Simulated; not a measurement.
## Strain response of YSi$_{2}$Ir$_{2}$

All numbers below come from an electronic-structure code, DFT PBEsol, scalar-relativistic, plane waves, PAW. (420 eV cutoff, 10×10×4 k-mesh, Gaussian smearing of 0.10 eV, no spin polarisation)

Starting point, cell and atoms relaxed:

```xyz
10
Lattice="4.0373 0.0000 0.0000 0.0000 4.0373 0.0000 0.0000 0.0000 9.9090" Properties=species:S:1:pos:R:3 pbc="T T T"
Y     0.0000    0.0000    0.0000
Y     2.0187    2.0187    4.9545
Si    0.0000    0.0000    3.7529
Si    2.0187    2.0187    1.2016
Si    2.0187    2.0187    8.7074
Si    0.0000    0.0000    6.1561
Ir    0.0000    2.0187    2.4772
Ir    2.0187    0.0000    2.4772
Ir    2.0187    0.0000    7.4317
Ir    0.0000    2.0187    7.4317
```

Deformation: biaxial strain in the a-b plane, with the length and tilt of c and the atoms relaxed, all within the symmetry that the strain leaves. Energies are extrapolated to zero smearing. Stress is positive in compression, on the Cartesian axes of the cell above. On this cell's mesh the reference holds a stress of up to 0.23 GPa.

Spin–orbit coupling is left out, which can shift energies with elements as heavy as these.

```csv
strain (%),ΔE (meV/atom),a (Å),b (Å),c (Å),σxx (GPa),σyy (GPa),σzz (GPa)
-6.0,169.8,3.795,3.795,10.378,29.44,29.44,0.00
-4.0,73.4,3.876,3.876,10.196,18.94,18.94,0.00
-2.0,?,3.957,3.957,?,?,?,?
+0.0,0.0,4.037,4.037,9.909,0.10,0.10,-0.23
+2.0,?,4.118,4.118,?,?,?,?
+4.0,59.1,4.199,4.199,9.653,-13.67,-13.67,0.00
+6.0,124.2,4.280,4.280,9.510,-17.60,-17.60,-0.01
```

Task: Fill in the row at -2.0 %.

Result: ΔE 18.0 meV/atom; c 10.042 Å; σxx 8.98 GPa; σyy 8.98 GPa; σzz -0.01 GPa.

Task: Fill in the row at +2.0 %.

Result: ΔE 15.1 meV/atom; c 9.777 Å; σxx -7.47 GPa; σyy -7.47 GPa; σzz 0.00 GPa.

Wall-clock times with 10 atoms in the input, where recorded: PBEsol single point, 38 s; PBEsol cell relaxation (6 runs), 3 to 4.4 min each. They ran on one thread of Arm Neoverse V2. Launch command: `dft run input.yaml --threads 1 --pin off --max-ram 2560MiB --backend cpu --events-out ev --progress --plain --runs-dir out`. Each time covers all that its run computed. The hosts were shared, so the times are rough. The program was a development build.
